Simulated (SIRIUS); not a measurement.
Set up this calculation in SIRIUS 7.10.0, as the native input.

```
Task                                        : single point
Functional                                  : revPBE
Potentials or basis                         : PseudoDojo 0.4.1 PBE standard (scalar relativistic)
Cutoff                                      : 1152 eV
Density cutoff                              : 4606 eV
k mesh                                      : 5 × 5 × 5
Occupations                                 : fermi-dirac, width 0.05 eV
Spin                                        : no spin polarisation
Libxc names                                 : ["XC_GGA_X_PBE_R", "XC_GGA_C_PBE"]
Energy tol                                  : 1e-08 Ha
Density tol                                 : 1e-06
Mixer                                       : anderson
Mixing beta                                 : 0.7
Max scf                                     : 100
Radial cutoff for the potentials' integrals : 6.5 bohr
```

Ti3AlC:

```xyz
5
Lattice="4.1699 0.0000 0.0000 0.0000 4.1699 0.0000 0.0000 0.0000 4.1699" Properties=species:S:1:pos:R:3 pbc="T T T"
Ti    0.0000    2.0850    2.0850
Ti    2.0850    0.0000    2.0850
Ti    2.0850    2.0850    0.0000
Al    0.0000    0.0000    0.0000
C     2.0850    2.0850    2.0850
```

The cell comes from a database or a generator and needn't be the stable form of this composition.

These files were run (other wordings do the same):

sirius.json

```json
{
  "control": {
    "processing_unit": "cpu",
    "verbosity": 2,
    "num_bands_to_print": 31,
    "print_forces": true,
    "print_stress": true
  },
  "parameters": {
    "electronic_structure_method": "pseudopotential",
    "xc_functionals": ["XC_GGA_X_PBE_R", "XC_GGA_C_PBE"],
    "gk_cutoff": 9.2,
    "pw_cutoff": 18.4,
    "ngridk": [5, 5, 5],
    "shiftk": [0, 0, 0],
    "smearing": "fermi_dirac",
    "smearing_width": 0.0018374661,
    "num_bands": 31,
    "num_mag_dims": 0,
    "num_dft_iter": 100,
    "energy_tol": 1e-08,
    "density_tol": 1e-06
  },
  "iterative_solver": {
    "type": "davidson",
    "min_tolerance": 1e-09,
    "tolerance_scale": [0.1, 0.25]
  },
  "mixer": {
    "type": "anderson",
    "beta": 0.7,
    "max_history": 8
  },
  "settings": {
    "tol_ne": 1e-10,
    "pseudo_grid_cutoff": 6.5
  },
  "unit_cell": {
    "lattice_vectors": [
      [1.0, 0.0, 0.0],
      [0.0, 1.0, 0.0],
      [0.0, 0.0, 1.0]
    ],
    "lattice_vectors_scale": 7.8800395106,
    "atom_coordinate_units": "lattice",
    "atom_types": ["Ti", "Al", "C"],
    "atom_files": {
      "Al": "Al.json",
      "Ti": "Ti.json",
      "C": "C.json"
    },
    "atoms": {
      "Ti": [
        [0.0, 0.5, 0.5],
        [0.5, 0.0, 0.5],
        [0.5, 0.5, 0.0]
      ],
      "Al": [
        [0.0, 0.0, 0.0]
      ],
      "C": [
        [0.5, 0.5, 0.5]
      ]
    }
  }
}
```

Potentials or basis: PseudoDojo 0.4.1 PBE standard (scalar relativistic).

Command:

```sh
$ upf_to_json Al.upf
$ upf_to_json Ti.upf
$ upf_to_json C.upf
$ OMP_NUM_THREADS=1 sirius.scf --input=sirius.json --output=out.json --task=0
```

It gave:

| Property | Result |
| --- | --- |
| Pressure | 2.8 GPa |
| Band gap on the k mesh | none (metal or under the smearing width) |

Caveat: the potentials were made for another functional, which shifts forces and pressure.

It took 63 s on 1 thread of Arm Neoverse V2, on a shared host, peak memory 0.38 GiB.
